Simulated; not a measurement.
## NbRu: equation of state with PBEsol

The system is NbRu.

```
CELL_PARAMETERS angstrom
2.32893 -1.63712 0.00000
2.32893 1.63712 0.00000
-0.01449 0.00000 4.23709
ATOMIC_POSITIONS crystal
Ru 0.50000 0.50000 0.50000
Nb 0.00000 0.00000 0.00000
```

The cell comes from a database or a generator and needn't be the stable form of this composition.

| Property | Result |
| --- | --- |
| Program | unnamed code |
| Task | equation of state |
| Functional | PBEsol |
| Potentials or basis | built-in PAW |
| Cutoff | 420 eV |
| Density cutoff | 1680 eV |
| k mesh | 10 × 10 × 6 |
| Occupations | fermi-dirac, width 0.05 eV |
| Spin | no spin polarisation |

The equilibrium volume is 15.44 Å³/atom and the bulk modulus at fixed shape and positions is 250 GPa. The pressure derivative of the bulk modulus is 4.4.

Energy against volume, from the lowest point:
| volume (Å³/atom) | energy (meV/atom) |
| --- | --- |
| 15.186 | 3.19 |
| 15.509 | 0.00 |
| 15.832 | 7.10 |
| 16.155 | 23.41 |
| 16.478 | 47.95 |
| 16.801 | 79.84 |
| 17.124 | 118.28 |

All runs of the series together: 10 s on 2 threads of Intel(R) Xeon(R) 6975P-C (Granite Rapids), with other jobs on the host.

Caveat: the cell was scaled at fixed shape and fractional positions, which overstates the stiffness of a crystal with free parameters, most of all of layers and chains.
